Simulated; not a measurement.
Runs of the program on BeCo. The structure is cubic, space group Pm-3m (No. 221). Conventional cell: a = 2.606 Å, b = 2.606 Å, c = 2.606 Å, α = 90.00°, β = 90.00°, γ = 90.00°. Co (site symmetry m-3m) has 8 Be at 2.26 Å as nearest neighbours. Be (site symmetry m-3m) has 8 Co at 2.26 Å as nearest neighbours.

| task | level | k mesh | cutoff (eV) | mesh quality | gap on the mesh (eV) | pressure (GPa) | moment (μB) |
| --- | --- | --- | --- | --- | --- | --- | --- |
| projected density of states | PBE0 | 6 × 6 × 6 | 420 | coarse | none | - | 0.34 |
| projected density of states | r2SCAN0 | 6 × 6 × 6 | 500 | coarse | none | - | 0.42 |
| projected density of states | HSE06 | 6 × 6 × 6 | 420 | coarse | none | - | 0.35 |
| projected density of states | PBEsol | 6 × 6 × 6 | 420 | coarse | none | -9.3 | 0.34 |
| single point | PBEsol | 10 × 10 × 10 | 420 | not flagged | none | (b) | 0.45 |
| projected density of states | r2SCAN | 6 × 6 × 6 | 500 | coarse | none | -7.8 | 0.41 |
| projected density of states | LDA | 6 × 6 × 6 | 420 | coarse | none | -15.8 | (a) |

Alike in all rows: potentials or basis built-in PAW; spin collinear, ferromagnetic start; cell as given; smearing fermi-dirac 0.05 eV.

Question: Estimate the missing entries.

Answer: (a) 0.32; (b) -8.9.

Caveats: some runs use coarse meshes; the PAW data sets come from PBE, with cores solved anew for the run's functional, which leaves a small shift of forces and pressure; the density of states is complete only up to the lowest level of the last band computed (some runs); the magnetic or orbital state may not be the lowest (some runs).

A k mesh can miss the band edges.

A gap of «none» marks a metal or a gap under the smearing width.

Not every run made on this cell is shown here.

Timing: 7 timed runs behind this (inputs of 2 atoms) took 1.6 to 46 s of wall time each (median 3.5 s), on 2 threads of Arm Neoverse V1 or Arm Neoverse V2. Among them: PBEsol single point, 1.8 s. Launch command: `dft run input.yaml --threads 2 --pin off --max-ram 5632MiB --backend cpu --events-out ev --progress --plain --runs-dir out`. The hosts were shared, and the program was a development build.
